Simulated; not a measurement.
**Property card for PbI2**

Theory: DFT PBE, scalar-relativistic, plane waves, PAW.

Plane waves to 420 eV, a k mesh through Γ of 9×9×9 on the computed 6-atom cell and Gaussian smearing (0.02 eV); no spin polarisation.

The structure is relaxed at this level of theory with its symmetry kept. This form isn't the usual stable structure of the compound.

```cif
data_structure
_symmetry_space_group_name_H-M 'R-3m:H'
_symmetry_Int_Tables_number 166
_cell_length_a 4.6774
_cell_length_b 4.6774
_cell_length_c 46.1972
_cell_angle_alpha 90.000
_cell_angle_beta 90.000
_cell_angle_gamma 120.000
_cell_volume 875.31
loop_
_atom_site_label
_atom_site_type_symbol
_atom_site_symmetry_multiplicity
_atom_site_Wyckoff_symbol
_atom_site_fract_x
_atom_site_fract_y
_atom_site_fract_z
_atom_site_occupancy
Pb1 Pb 3 a 0.00000 0.00000 0.00000 1
Pb2 Pb 3 b 0.66667 0.33333 0.83333 1
I1 I 6 c 0.33333 0.66667 0.79315 1
I2 I 6 c 0.33333 0.66667 0.95982 1
```

* Space group: R-3m (No. 166)
* Volume per atom: 48.63 Å³
* Formation energy from the elements' standard states (uncorrected): -0.674 eV/atom
* Kohn–Sham band gap: 2.43 eV, indirect from (-0.094, -0.021, 0.062) to Γ
* Löwdin character of the top 1 eV of the valence band: I 5p 94 %
* Löwdin character of the lowest 1 eV of the conduction band: Pb 6p 75 %, I 5p 16 %, unprojected 4 %
* Electron masses at the edge by Cartesian direction of the standard setting (m_e; degenerate bands sorted by energy; no spin-orbit coupling): x: 0.27; y: 0.27; z: 2.0
* Hole masses at the edge by Cartesian direction of the standard setting (m_e; degenerate bands sorted by energy; no spin-orbit coupling): x: 2.7; y: 1.3; z: 3.9
* Bader charges (e): Pb (1 in the cell) 0.95, Pb (1 in the cell) 0.95, I (2 in the cell) -0.48, I (2 in the cell) -0.48

Spin-orbit coupling is left out, which matters for the bands of heavy elements. Each cell of PbI2 holds layers, and where no dispersion correction was added their binding is poorly described.

Cost: 3 runs of about 14 core-minutes in all, on Arm Neoverse V1 (shared hosts).